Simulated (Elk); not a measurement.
**Al: equation of state with LDA**

Crystal: Al.

```
Al
1.0
    -1.59122    1.59122    1.59122
     1.59122   -1.59122    1.59122
     1.59122    1.59122   -1.59122
Al
1
Direct
  0.00000 0.00000 0.00000
```

This isn't the form of Al at room conditions, which is fcc.

```yaml
Program: Elk 11.2.3 (patched build)
Task: equation of state
Functional: LDA
Potentials_or_basis: APW+lo converged
rgkmax: 10
k_mesh: 12 × 12 × 12
Occupations: fermi-dirac, width 0.05 eV
Spin: no spin polarisation
```

* Equilibrium volume: 16.23 Å³/atom
* Bulk modulus: 74 GPa
* Pressure derivative of the bulk modulus: 3.9

Energy against volume, from the lowest point:
| volume (Å³/atom) | energy (meV/atom) |
| --- | --- |
| 15.149 | 18.34 |
| 15.471 | 8.62 |
| 15.793 | 2.62 |
| 16.116 | 0.00 |
| 16.438 | 0.45 |
| 16.760 | 3.68 |
| 17.083 | 9.42 |

All runs of the series together: 79 s on 2 threads of Arm Neoverse V2 (shared host).
